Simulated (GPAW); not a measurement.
A run of GPAW 26.7.0 is set up as follows.

run.py

```python
from ase import Atoms
from ase.filters import FrechetCellFilter
from ase.io import write
from ase.optimize import BFGS
from ase.units import GPa
from gpaw import GPAW, PW, setup_paths

setup_paths.insert(0, '.')

atoms = Atoms(['Pb', 'Fe', 'O', 'O', 'O'],
              cell=[[3.947544, 0.0, 0.0],
                    [0.0, 3.947544, 0.0],
                    [0.0, 0.0, 3.947544]],
              scaled_positions=[[0.0, 0.0, 0.0],
                                [0.5, 0.5, 0.5],
                                [0.0, 0.5, 0.5],
                                [0.5, 0.0, 0.5],
                                [0.5, 0.5, 0.0]],
              pbc=True)
atoms.set_initial_magnetic_moments([0.0, 3.0, 0.0, 0.0, 0.0])

calc = GPAW(mode=PW(800),
            xc='PBEsol',
            kpts={'size': (5, 5, 5), 'gamma': True},
            occupations={'name': 'fermi-dirac', 'width': 0.05},
            nbands=36,
            convergence={'density': 1e-05, 'forces': 0.0001},
            maxiter=150,
            txt='gpaw.txt')
atoms.calc = calc
opt = BFGS(FrechetCellFilter(atoms, scalar_pressure=2 * GPa), trajectory='relax.traj', logfile='-')
done = opt.run(fmax=0.02, steps=60)
calc.write('gs.gpw')
write('result.traj', atoms)
print('Converged:', done)
print('Cell:', atoms.cell.cellpar().round(4))
print('Volume:', round(atoms.get_volume(), 4))
print(atoms.get_scaled_positions().round(5))
```

Potentials or basis: PAW data sets generated in the run's folder for this functional, pw.

Launch:

```sh
$ gpaw-setup -f PBEsol Fe O Pb
$ OMP_NUM_THREADS=1 python run.py
```

(1) What does it give for the site moments?

(2) What does it give for the relaxed volume?

Answers

(1) Pb +0.04; Fe +2.48; O +0.09 μB.

(2) 11.03 Å³/atom.

Caveat: each step starts from the last one's moments, so a moment once lost doesn't come back; the real-space grid changes only in steps as the cell moves; a cell with one magnetic atom can't hold antiferromagnetic order, which such compounds often take.

The PBEsol cell relaxation behind this (5 atoms in its input) needed 4 min of wall time on one thread of Arm Neoverse V1. The host was shared with other jobs, which can slow a run.
